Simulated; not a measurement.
# Ta2C: substituted relatives, part 3 of 4

The structure type of Ta2C is kept and its elements are changed: Ta → Nb; Ta → Mo. Wanted are volume, gap and formation energy of each.

DFT PBEsol, scalar-relativistic, plane waves, PAW.

### 8 A loose first relaxation (Mo2C)

input.yaml

```yaml
crystal:
  lattice:
    - [2.9328361468, 0.0, 0.0]
    - [-1.4664180734, 2.5399106083, 0.0]
    - [0.0, 0.0, 4.6627851653]
  atoms:
    - { symbol: Mo, position: [0.3333333333, 0.6666666667, 0.2528761941] }
    - { symbol: Mo, position: [0.6666666667, 0.3333333333, 0.7471238059] }
    - { symbol: C, position: [0.0, 0.0, 0.0] }
basis:
  ecutwfc: 420
kpoints:
  mp_grid: { grid: [6, 6, 4] }
hamiltonian:
  xc: pbesol
scf:
  occupations: { method: gaussian, width: 0.1 }
output:
  forces: true
  stress: true
  eigenvalues: true
relax:
  adjacent_minimum: "off"
  f_tol: 0.05
  max_steps: 60
  cell: { stress_tol: 0.5 }
```

Command:

```
$ dft run input.yaml --threads 1 --pin off --max-ram 2560MiB --backend cpu --events-out ev --progress --plain --runs-dir out
```

Log:

```text
Warning: RAYON_NUM_THREADS=1 ignored (pool sized by the plan → 1); use --threads N
Engine: dft, aarch64-unknown-linux-gnu
Pseudopotentials: kind: paw
Pseudopotential: Mo, paw, valence charge 14, recommended cutoff 420 eV (normal), Mo.paw
Pseudopotential: C, paw, valence charge 4, recommended cutoff 420 eV (normal), C.paw
Functional definition: PBEsol
  exchange = pbesol_x
  correlation = pbesol_c
Crystal: 3 atoms, lattice volume = 34.734 Å³
Basis set: ecut = 420 eV, 687 PW (Γ), exchange–correlation on 40×40×64 points (8 copies of the dense FFT grid, shifted against one another)
Bands: 20, of which v1, the nominal top of the filled ones, is band 16 counted from 1 (15 counted from 0)
Symmetry: 12 space group operations
Space group: P-3m1 (ITA 164), of the structure as read, at distance tolerance 3.3e-5 Å
k-points: 24 of 144
Non-local potential: Mo, projectors of the file, l = 0: 3, l = 1: 2, l = 2: 2, l = 3: 1
Non-local potential: C, projectors of the file, l = 0: 2, l = 1: 2, l = 2: 1
PAW form: soft (Blöchl's): semilocal exchange-correlation on the pseudo side does not see the compensation charge
PAW frozen core: Mo, regenerated for the run's functional, and the local potential with it (the file was generated under x = pbe(κ = 0.804, μ = 0.2195149727645171), c = pbe(β = 0.06672455060314922))
PAW frozen core: C, regenerated for the run's functional, and the local potential with it (the file was generated under x = pbe(κ = 0.804, μ = 0.2195149727645171), c = pbe(β = 0.06672455060314922))
PAW one-centre angular grid: Mo, 590 points (default); XC on 64 Gauss nodes
PAW one-centre angular grid: C, 110 points (default); XC on 64 Gauss nodes
Initial density: superposition of atomic densities (neutral atoms: chi_scale 0, normalization atom), corrected by the library's trained network
Initial wavefunctions: pseudopotential atomic-orbital guess
Functional: x = pbesol(κ = 0.804, μ = 0.12345679012345678), c = pbesol(β = 0.046)
SCF iter   1: F=—  HF=-10041.887050 eV  |F-HF|=—  |Δ(HF+E_count)|=         —  Δρ=1.13e-2  dr2=4.45e-2  ethr=1.77e-3  ⟨swp⟩=5.2  Hψ=2204  notcnv=0
preconditioner: auto → none  [insulator: Δε(μ)=0.244 eV  Ē_g=6.809 eV  σ=0.100 eV  W_gap=0.56  n_scr=8 (ndim 8)  ℏωp=25.2 eV  f_vac=0.000  D(μ)=0.62/eV (n_scr^D=2)  ε∞_Penn≈14.7]
SCF iter   2: F=—  HF=-10041.876428 eV  |F-HF|=—  |Δ(HF+E_count)|=   1.06e-2  Δρ=2.88e-3  dr2=2.18e-3  ethr=1.39e-4  ⟨swp⟩=1.7  Hψ=730  notcnv=0  defer=1
SCF iter   3: F=—  HF=-10041.876181 eV  |F-HF|=—  |Δ(HF+E_count)|=   2.48e-4  Δρ=1.48e-3  dr2=7.74e-4  ethr=6.82e-6  ⟨swp⟩=2.2  Hψ=752  notcnv=0  defer=1
SCF iter   4: F=—  HF=-10041.876067 eV  |F-HF|=—  |Δ(HF+E_count)|=   1.14e-4  Δρ=6.13e-4  dr2=4.41e-5  ethr=2.42e-6  ⟨swp⟩=2.0  Hψ=666  notcnv=0  defer=1
SCF iter   5: F=—  HF=-10041.876089 eV  |F-HF|=—  |Δ(HF+E_count)|=   2.27e-5  Δρ=8.18e-5  dr2=9.46e-7  ethr=1.38e-7  ⟨swp⟩=2.3  Hψ=673  notcnv=0  defer=1
SCF iter   6: F=-10041.876089 eV  HF=-10041.876089 eV  |F-HF|=2.02e-9  |Δ(HF+E_count)|=   1.99e-7  Δρ=1.31e-5  dr2=1.75e-8  ethr=3.13e-10  ⟨swp⟩=6.6  Hψ=2188  notcnv=0
SCF 1 converged in 6 iterations: F = -10041.876089 eV  dr2 = 1.75e-8
relax step   1: F+E_penalty+E_count = -10041.87608943 eV  Δ(F+E_penalty+E_count) = +0.000e0 eV  max|allowed force component| = 2.792e-1 eV/Å  Δτ_max = 0.0000 Å  P = +19.555 GPa  Ω = 34.734 Å³  (6 SCF iters, dr2 threshold 1.00e-7 eV, accepted)
Crystal: 3 atoms, lattice volume = 38.292 Å³
Basis set: ecut = 420 eV, 735 PW (Γ), exchange–correlation on 40×40×64 points (8 copies of the dense FFT grid, shifted against one another)
Initial density: handed on by an earlier stage of this run
Initial wavefunctions: those handed on with the density
iter 1 solved again at ethr=2.49e-4 eV; its pass at ethr=3.10e-3 eV (dr2=7.96e-2 eV) is discarded
SCF iter   1: F=—  HF=-10041.974773 eV  |F-HF|=—  |Δ(HF+E_count)|=         —  Δρ=1.44e-2  dr2=7.97e-2  ethr=2.49e-4  ⟨swp⟩=1.0  Hψ=3205  notcnv=0
preconditioner: auto → none  [insulator: Δε(μ)=0.119 eV  Ē_g=6.276 eV  σ=0.100 eV  W_gap=0.52  n_scr=8 (ndim 8)  ℏωp=24.0 eV  f_vac=0.000  D(μ)=1.16/eV (n_scr^D=2)  ε∞_Penn≈15.6]
SCF iter   2: F=—  HF=-10041.956717 eV  |F-HF|=—  |Δ(HF+E_count)|=   1.81e-2  Δρ=4.62e-3  dr2=3.56e-3  ethr=2.49e-4  ⟨swp⟩=2.0  Hψ=728  notcnv=0
SCF iter   3: F=—  HF=-10041.956796 eV  |F-HF|=—  |Δ(HF+E_count)|=   7.90e-5  Δρ=1.69e-3  dr2=4.61e-4  ethr=1.11e-5  ⟨swp⟩=2.0  Hψ=825  notcnv=0
SCF iter   4: F=—  HF=-10041.956897 eV  |F-HF|=—  |Δ(HF+E_count)|=   1.01e-4  Δρ=3.34e-4  dr2=7.67e-5  ethr=1.44e-6  ⟨swp⟩=2.0  Hψ=604  notcnv=0
SCF iter   5: F=—  HF=-10041.956881 eV  |F-HF|=—  |Δ(HF+E_count)|=   1.56e-5  Δρ=1.41e-4  dr2=9.75e-6  ethr=2.40e-7  ⟨swp⟩=2.0  Hψ=711  notcnv=0
SCF iter   6: F=-10041.956879 eV  HF=-10041.956879 eV  |F-HF|=1.02e-7  |Δ(HF+E_count)|=   1.63e-6  Δρ=3.80e-5  dr2=2.44e-7  ethr=9.37e-10  ⟨swp⟩=3.4  Hψ=2084  notcnv=0
SCF 2 converged in 6 iterations: F = -10041.956879 eV  dr2 = 2.44e-7
relax step   2: F+E_penalty+E_count = -10041.95687930 eV  Δ(F+E_penalty+E_count) = -8.079e-2 eV  max|allowed force component| = 7.981e-1 eV/Å  Δτ_max = 0.0508 Å  P = -8.149 GPa  Ω = 38.292 Å³  energy of the carried Pulay correction = -3.605e-3 eV  (6 SCF iters, dr2 threshold 3.00e-7 eV, accepted)
Crystal: 3 atoms, lattice volume = 36.815 Å³
iter 1 solved again at ethr=2.50e-5 eV; its pass at ethr=3.10e-3 eV (dr2=7.99e-3 eV) is discarded
SCF iter   1: F=—  HF=-10042.030416 eV  |F-HF|=—  |Δ(HF+E_count)|=         —  Δρ=5.51e-3  dr2=7.91e-3  ethr=2.50e-5  ⟨swp⟩=1.0  Hψ=2820  notcnv=0
preconditioner: auto → none  [metal: Δε(μ)=0.026 eV  Ē_g=6.520 eV  σ=0.100 eV  W_gap=0.15  n_scr=8 (ndim 8)  ℏωp=24.5 eV  f_vac=0.000  D(μ)=1.61/eV (n_scr^D=22)]
SCF iter   2: F=—  HF=-10042.028816 eV  |F-HF|=—  |Δ(HF+E_count)|=   1.60e-3  Δρ=2.38e-3  dr2=8.58e-4  ethr=2.47e-5  ⟨swp⟩=2.0  Hψ=672  notcnv=0
SCF iter   3: F=—  HF=-10042.028832 eV  |F-HF|=—  |Δ(HF+E_count)|=   1.59e-5  Δρ=7.60e-4  dr2=2.09e-4  ethr=2.68e-6  ⟨swp⟩=2.2  Hψ=768  notcnv=0
SCF iter   4: F=—  HF=-10042.028807 eV  |F-HF|=—  |Δ(HF+E_count)|=   2.53e-5  Δρ=2.71e-4  dr2=3.43e-5  ethr=6.52e-7  ⟨swp⟩=2.0  Hψ=688  notcnv=0
SCF iter   5: F=—  HF=-10042.028801 eV  |F-HF|=—  |Δ(HF+E_count)|=   5.42e-6  Δρ=7.19e-5  dr2=5.31e-7  ethr=1.07e-7  ⟨swp⟩=2.0  Hψ=660  notcnv=0
SCF iter   6: F=-10042.028801 eV  HF=-10042.028801 eV  |F-HF|=1.18e-9  |Δ(HF+E_count)|=   8.68e-8  Δρ=9.78e-6  dr2=6.57e-9  ethr=9.37e-10  ⟨swp⟩=4.9  Hψ=1900  notcnv=0
SCF 3 converged in 6 iterations: F = -10042.028801 eV  dr2 = 6.57e-9
relax step   3: F+E_penalty+E_count = -10042.02880119 eV  Δ(F+E_penalty+E_count) = -7.192e-2 eV  max|allowed force component| = 1.005e-1 eV/Å  Δτ_max = 0.0348 Å  P = +0.152 GPa  Ω = 36.815 Å³  energy of the carried Pulay correction = -2.152e-3 eV  (6 SCF iters, dr2 threshold 3.00e-7 eV, accepted)
Crystal: 3 atoms, lattice volume = 36.777 Å³
Basis set: ecut = 420 eV, 711 PW (Γ), exchange–correlation on 40×40×64 points (8 copies of the dense FFT grid, shifted against one another)
iter 1 solved again at ethr=9.07e-7 eV; its pass at ethr=3.10e-3 eV (dr2=2.90e-4 eV) is discarded
SCF iter   1: F=—  HF=-10042.030352 eV  |F-HF|=—  |Δ(HF+E_count)|=         —  Δρ=6.15e-4  dr2=2.03e-4  ethr=9.07e-7  ⟨swp⟩=2.7  Hψ=2794  notcnv=0
preconditioner: auto → none  [metal: Δε(μ)=0.103 eV  Ē_g=6.498 eV  σ=0.100 eV  W_gap=0.48  n_scr=8 (ndim 8)  ℏωp=24.5 eV  f_vac=0.000  D(μ)=1.33/eV (n_scr^D=8)]
SCF iter   2: F=—  HF=-10042.030324 eV  |F-HF|=—  |Δ(HF+E_count)|=   2.80e-5  Δρ=3.33e-4  dr2=5.18e-5  ethr=6.34e-7  ⟨swp⟩=2.0  Hψ=686  notcnv=0
SCF iter   3: F=—  HF=-10042.030313 eV  |F-HF|=—  |Δ(HF+E_count)|=   1.11e-5  Δρ=1.76e-4  dr2=5.05e-6  ethr=1.62e-7  ⟨swp⟩=2.0  Hψ=710  notcnv=0
iter 4 did not close the SCF: its close was put off for the readings that it lacked (scf_convergence_deferred on its scf_iter line)
SCF iter   4: F=-10042.030313 eV  HF=-10042.030313 eV  |F-HF|=1.15e-8  |Δ(HF+E_count)|=   4.89e-7  Δρ=3.91e-5  dr2=1.88e-7  ethr=1.58e-8  ⟨swp⟩=2.4  Hψ=642  notcnv=0
iter 5 did not close the SCF: its close was put off for the readings that it lacked (scf_convergence_deferred on its scf_iter line)
SCF iter   5: F=-10042.030313 eV  HF=-10042.030313 eV  |F-HF|=6.68e-10  |Δ(HF+E_count)|=   8.96e-9  Δρ=6.14e-6  dr2=5.08e-9  ethr=5.88e-10  ⟨swp⟩=2.8  Hψ=803  notcnv=0
SCF iter   6: F=-10042.030313 eV  HF=-10042.030313 eV  |F-HF|=1.82e-11  |Δ(HF+E_count)|=  4.24e-10  Δρ=9.93e-7  dr2=8.56e-11  ethr=1.59e-11  ⟨swp⟩=1.6  Hψ=1432  notcnv=0
SCF 4 converged in 6 iterations: F = -10042.030313 eV  dr2 = 8.56e-11
relax step   4: F+E_penalty+E_count = -10042.03031262 eV  Δ(F+E_penalty+E_count) = -1.511e-3 eV  max|allowed force component| = 3.154e-2 eV/Å  Δτ_max = 0.0022 Å  P = +0.246 GPa  Ω = 36.777 Å³  energy of the carried Pulay correction = -2.114e-3 eV  (6 SCF iters, dr2 threshold 3.00e-7 eV, accepted)
Basis set: ecut = 420 eV, 711 PW (Γ), exchange–correlation on 48×48×64 points (8 copies of the dense FFT grid, shifted against one another)
Initial wavefunctions: pseudopotential atomic-orbital guess (no wavefunctions were taken with the density)
iter 1 solved again at ethr=6.74e-8 eV; its pass at ethr=3.10e-3 eV (dr2=2.16e-5 eV) is discarded
SCF iter   1: F=—  HF=-10042.033230 eV  |F-HF|=—  |Δ(HF+E_count)|=         —  Δρ=2.93e-4  dr2=4.33e-6  ethr=6.74e-8  ⟨swp⟩=3.3  Hψ=3449  notcnv=0
preconditioner: auto → none  [metal: Δε(μ)=0.103 eV  Ē_g=6.500 eV  σ=0.100 eV  W_gap=0.48  n_scr=8 (ndim 8)  ℏωp=24.5 eV  f_vac=0.000  D(μ)=1.32/eV (n_scr^D=8)]
SCF iter   2: F=—  HF=-10042.033248 eV  |F-HF|=—  |Δ(HF+E_count)|=   1.81e-5  Δρ=1.42e-4  dr2=7.21e-7  ethr=1.35e-8  ⟨swp⟩=2.0  Hψ=577  notcnv=0
SCF iter   3: F=—  HF=-10042.033248 eV  |F-HF|=—  |Δ(HF+E_count)|=   4.27e-7  Δρ=3.38e-5  dr2=1.71e-7  ethr=2.25e-9  ⟨swp⟩=2.0  Hψ=661  notcnv=0
SCF iter   4: F=—  HF=-10042.033248 eV  |F-HF|=—  |Δ(HF+E_count)|=   5.68e-8  Δρ=7.23e-6  dr2=3.04e-8  ethr=5.34e-10  ⟨swp⟩=2.0  Hψ=692  notcnv=0
iter 5 did not close the SCF: its close was put off for the readings that it lacked (scf_convergence_deferred on its scf_iter line)
SCF iter   5: F=-10042.033248 eV  HF=-10042.033248 eV  |F-HF|=5.28e-11  |Δ(HF+E_count)|=   5.36e-9  Δρ=1.90e-6  dr2=3.87e-10  ethr=9.50e-11  ⟨swp⟩=2.1  Hψ=674  notcnv=0
SCF iter   6: F=-10042.033248 eV  HF=-10042.033248 eV  |F-HF|=5.46e-12  |Δ(HF+E_count)|=  1.15e-10  Δρ=3.26e-7  dr2=1.45e-11  ethr=1.21e-12  ⟨swp⟩=2.0  Hψ=1546  notcnv=0
SCF 5 converged in 6 iterations: F = -10042.033248 eV  dr2 = 1.45e-11
relax step   5: F+E_penalty+E_count = -10042.03324812 eV  Δ(F+E_penalty+E_count) = -2.935e-3 eV  max|allowed force component| = 3.121e-2 eV/Å  Δτ_max = 0.0000 Å  P = +0.337 GPa  Ω = 36.777 Å³  stress off target by 4.80e-1 GPa  SCF on the basis re-selected at this cell (its energy is not comparable with the rows above)  (6 SCF iters)
basis re-selected at this cell: Δ(F+E_penalty+E_count) = -2.935e-3 eV, ΔP = +0.092 GPa vs the last step (what re-selecting the basis moved, of the pressure what is left beyond the Pulay correction that the steps carried, after the strain that the cell walked since its last selection, with what the two solves' SCF thresholds leave and, on support functions, any second-order correction that the steps lacked; it is no measure of the basis error at this ecutwfc). The dense FFT grid was sized anew with the basis: this SCF ran on 24×24×32 points, the steps before it on 20×20×32, so part of this shift can come from that change (see relax.cell in the input reference). This SCF's stress stands 4.80e-1 GPa from its target on what of the cell is left free (relax.cell.stress_tol is 5.00e-1 GPa) and its largest allowed force component is 3.12e-2 eV/Å (relax.f_tol is 5.00e-2 eV/Å): within both
SCF converged after 6 iterations
Free energy (F): -10042.033248 eV
Harris-Foulkes:  -10042.033248 eV  (|F-HF|=5.46e-12)
Internal energy: -10042.026630 eV  (E = F + TS)
E sigma→0 (E₀):  -10042.029939 eV
Entropy (-TS):   -0.006618 eV (-2.206 meV/atom)
Fermi energy:    20.232624 eV
--- Per-component energies (eV) ---
  E_band       = -103.644265
  E_kinetic    = 973.232945
  E_local      = -1715.063703  (includes V_loc(G=0)·N_el)
  E_nonlocal   = 314.946470
  E_hartree    = 568.815829
  E_xc         = -414.155792
  E_vxc        = -518.463523  (∫ρ·V_xc dr)
  E_paw        = -6382.208042  (= ΣΔE_a)
  E_vpaw       = -295.928265  (= ΣTr[D̂ρ^β])
  E_aug_tail   = 0.000046  (compensation charges beyond the density's cutoff)
  E_ewald      = -3388.034082
  E_core_change = 0.439699  (= ΣΔE_core)
  E_smearing   = -0.006618  (= −TS)
  E_closure    = 0.000000  (closes the sum)
  Σ components = -10042.033248   (vs F -10042.033248, Δ=0.00e0)
--- Forces (eV/Å), atoms counted from 1 ---
  atom   1  Mo     0.00000000     0.00000000     0.03121091
  atom   2  Mo     0.00000000    -0.00000000    -0.03121091
  atom   3  C      0.00000000     0.00000000     0.00000000
  max |Σ_I F_I| component: 3.70e-17 eV/Å
--- Stress (GPa, compression-positive) ---
        0.266051       0.000000       0.000000
        0.000000       0.266051      -0.000000
        0.000000      -0.000000       0.480104
  P = ⅓ Tr σ = 0.3374 GPa (3.374 kbar)
--- Band table (eV; the first three rows and the last of 24) ---
  k-point 0: bands = ["-41.2916", "-41.1128", "-15.9132", "-15.1507", "-15.1507", "-14.9960", "-14.9960", "-14.8258", "7.0516", "12.7829", "15.0539", "15.0539", "17.6990", "18.8301", "18.8847", "18.8847", "19.1318", "19.1318", "20.7558", "20.7558"]
  k-point 1: bands = ["-41.2660", "-41.1391", "-15.7654", "-15.1282", "-15.1282", "-15.0188", "-15.0188", "-14.9909", "7.2601", "12.6692", "14.8930", "14.8930", "17.5650", "18.3902", "18.3902", "18.4014", "19.8446", "19.8446", "21.3694", "21.3694"]
  k-point 2: bands = ["-41.2106", "-41.1953", "-15.4570", "-15.3165", "-15.0746", "-15.0746", "-15.0727", "-15.0727", "7.4879", "12.5138", "14.7571", "14.7571", "17.4623", "18.0478", "18.0478", "18.1153", "20.9349", "20.9349", "21.5459", "21.5459"]
  k-point 23: bands = ["-41.1230", "-41.1230", "-15.7143", "-15.7143", "-15.5551", "-15.4742", "-15.0132", "-15.0132", "8.3086", "13.6965", "13.6965", "15.0468", "17.5575", "17.9949", "17.9949", "19.6244", "20.6597", "20.6597", "23.5008", "23.5008"]
--- Relaxed structure (4 steps of the walk, 4 accepted, 1 SCFs on fresh bases) ---
  F+E_penalty+E_count = -10042.03324812 eV   max|allowed force component| = 3.121e-2 eV/Å   (the final SCF, on the basis selected at the relaxed cell)
  cell:  # Å, volume = 36.7769 Å³
    - [3.031756058533109, 0.0, 2.3082515883151007e-34]
    - [-1.5158780292665546, 2.6255777647670535, -1.7146161904610802e-33]
    - [3.6697860790645373e-34, -2.9358288632516295e-33, 4.620151911391269]
  atoms:
    - { symbol: Mo, position: [0.3333333333333332, 0.6666666666666664, 0.24991759945852407] }
    - { symbol: Mo, position: [0.6666666666666666, 0.3333333333333332, 0.7500824005414759] }
    - { symbol: C, position: [-3.144322560378214e-35, -3.37007476318521e-35, -9.920957336180116e-19] }
```

Run time: 5.5 s. Hardware: 1 thread of Arm Neoverse V2, shared host; peak memory 0.3 GiB.

Relaxation path:

```
step  E - E(step 1) (eV/cell)  largest force component (eV/Å)  pressure (GPa)  volume (Å³)
   1                   0.0000                          0.2792           19.55        34.73
   2                  -0.0808                          0.7981           -8.15        38.29
   3                  -0.1527                          0.1005            0.15        36.82
   4                  -0.1542                          0.0315            0.25        36.78
   5                  -0.1572                          0.0312            0.34        36.78
```

Step 1 is the start. Step 5 repeats the geometry before it on a plane-wave basis chosen anew for that cell, so its energy need not be comparable with the rows above.

|  | before | after | change |
| --- | --- | --- | --- |
| a (Å) | 2.933 | 3.032 | +3.4 % |
| b (Å) | 2.933 | 3.032 | +3.4 % |
| c (Å) | 4.663 | 4.620 | -0.9 % |
| volume (Å³/atom) | 11.58 | 12.26 | +5.9 % |
| shortest distance (Å) | 2.063 | 2.097 | +1.6 % |
| space group (0.01 Å) | P-3m1 | P-3m1 | same |

Forces and stress were held to the start's 12 operations: a distortion of lower symmetry was not tested.

(Part 3 of 4 ends here.)
